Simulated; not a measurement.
A calculation with the program of CsBr (ASE script, structure from a POSCAR):

The input run.py:

```python
import json

import ase.io
import numpy as np
from ase.calculators.calculator import CalculationFailed, Calculator
from ase.stress import full_3x3_to_voigt_6_stress
from ase.units import GPa

import dft as az

class DftCalculator(Calculator):
    implemented_properties = ["energy", "free_energy", "forces", "stress", "magmom"]

    def calculate(self, atoms, properties, system_changes):
        super().calculate(atoms, properties, system_changes)
        structure = atoms.copy()
        structure.set_constraint()
        structure.set_momenta(None)
        structure.set_masses(None)
        outcome = (
            az.Crystal.from_ase(structure)
            .calculation()
            .basis(xc_grid=2)
            .kpoints(4, 4, 4)
            .functional(exchange="pbe", correlation="pbe", exact_fraction="inverse_dielectric")
            .pseudopotentials(kind="paw")
            .scf(tolerance=2e-10)
            .occupations(method="fermi_dirac", width=0.1)
            .forces()
            .stress()
            .run(threads=2)
        )
        if not outcome.report["converged"]:
            raise CalculationFailed("SCF not converged")
        report = outcome.report
        self.results = {
            "free_energy": report["lagrangian_ev"],
            "energy": report["lagrangian_ev"],
            "forces": np.array(report["forces_ev_ang"]),
            "stress": -GPa * full_3x3_to_voigt_6_stress(report["stress_gpa"]),
            "magmom": report["magnetization_mub"],
        }

np.set_printoptions(precision=5, suppress=True, linewidth=110)
atoms = ase.io.read("POSCAR", format="vasp")
atoms.calc = DftCalculator()
print(f"free energy {atoms.get_potential_energy():.6f} eV")
print("forces (eV/A)", atoms.get_forces(), sep="\n")
print("stress (GPa, Voigt, tension positive)", atoms.get_stress() / GPa, sep="\n")
print(f"moment {atoms.get_magnetic_moment():.4f} muB")
```

POSCAR

```
CsBr
1.0
    0.0000000000      3.5083112161      3.5083112161
    3.5083112161      0.0000000000      3.5083112161
    3.5083112161      3.5083112161      0.0000000000
Cs Br
1 1
Direct
    0.0000000000      0.0000000000      0.0000000000
    0.5000000000      0.5000000000      0.5000000000
```

Potentials or basis: built-in PAW.

The run is started by

```console
$ python run.py
```

The cell isn't the ideal one: volume scaled by 0.88.

The cell comes from a database or a generator and needn't be the stable form of this composition.

Problem. Write the same calculation in another form: native input, structure typed inline.

Solution. As run:

File input.yaml:

```yaml
crystal:
  lattice:
    - [0.0, 3.5083112161, 3.5083112161]
    - [3.5083112161, 0.0, 3.5083112161]
    - [3.5083112161, 3.5083112161, 0.0]
  atoms:
    - { symbol: Cs, position: [0.0, 0.0, 0.0] }
    - { symbol: Br, position: [0.5, 0.5, 0.5] }
hamiltonian:
  xc:
    exchange: pbe
    correlation: pbe
    exx: { coeff: inverse_dielectric }
  pseudopotentials: { kind: paw }
kpoints:
  mp_grid: { grid: [4, 4, 4] }
scf:
  occupations: { method: fermi_dirac, width: 0.1 }
output:
  forces: true
  stress: true
  eigenvalues: true
```

Potentials or basis: built-in PAW.

Run with:

```sh
$ dft run input.yaml --threads 2 --pin off --max-ram 5120MiB --backend cpu --events-out ev --progress --plain --runs-dir out
```

Both were run:

|  | ASE script, structure from a POSCAR | native input, structure typed inline |
| --- | --- | --- |
| Pressure | 2.1 GPa | 2.1 GPa |
| Band gap on the k mesh | 7.39 eV, indirect (least direct gap 7.41 eV) | 7.39 eV, indirect (least direct gap 7.41 eV) |
| Share of exact exchange | 0.365 | 0.365 |

Keys that steer only the numerical path or the files written may differ.

Caveat: spin-orbit coupling is left out, which moves the levels of the heavy elements; the PAW data sets come from PBE, with cores solved anew for the run's functional, which leaves a small shift of forces and pressure; the thresholds are loose for stress.

Of two timed runs behind this (inputs of 2 atoms), the shorter took 22 s of wall time and the longer 23 s, on 2 threads of Arm Neoverse V1. The hosts were shared, so the times are rough. The program was a development build.
